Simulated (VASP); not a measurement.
**Results of a VASP single-point calculation on ZnCdS$_{2}$ (strained database structure)**

POSCAR

```
Zn Cd S
 1.0000000000000000
     3.9709376802000000    0.0000000000000000    0.0000000000000000
     0.0000000000000000    3.9709376802000000    0.0000000000000000
     0.0000000000000000    0.0000000000000000    5.7208389477999999
 Zn  Cd  S
   1   1   2
Cartesian
  0.0000000000000000  0.0000000000000000  2.8604194739000004
  1.9854688401000000  1.9854688401000000  0.0000000000000000
  1.9854688401000000  0.0000000000000000  1.5781203950281208
 -0.0000000000000000  1.9854688401000000  4.1427185527718802
```

The gap between bands v and c is 1.90 eV. The least direct gap is 1.90 eV and the largest force is 0.03 eV/Å.

Band v is the last that the valence electrons fill when counted band by band, and c is the next. Levels in eV from the top of v:

| point | v−1 | v | c | c+1 |
| --- | --- | --- | --- | --- |
| Γ | 0.00 | 0.00 | 1.90 | 3.92 |
| X | -1.09 | -0.62 | 4.71 | 5.09 |
| M | -2.06 | -1.94 | 3.76 | 3.76 |
| Z | -0.84 | -0.84 | 4.27 | 4.32 |
| R | -0.81 | -0.57 | 3.42 | 3.56 |
| A | -2.48 | -2.41 | 5.82 | 5.82 |

Question: Which of these levels of theory gave these results?
A. HSE06
B. PBE0
C. r²SCAN
D. PBE
E. PBEsol
F. LDA
G. PBE with spin–orbit coupling

Answer: C.

The INCAR was:

```
ALGO = Normal
SIGMA = 0.01
LCHARG = .FALSE.
ISIF = 2
LWAVE = .FALSE.
LASPH = .TRUE.
LREAL = .FALSE.
PREC = Accurate
IBRION = -1
NSW = 0
EDIFF = 1E-7
NBANDS = 26
ISMEAR = 0
NELM = 120
ENCUT = 520
METAGGA = R2SCAN
```

The r2SCAN single point behind this (4 atoms in its input) took 3.2 min of wall time on one MPI rank of Intel Xeon Platinum 8488C. Command: `mpirun -np 1 vasp_std`. The host was shared, so the time is rough.
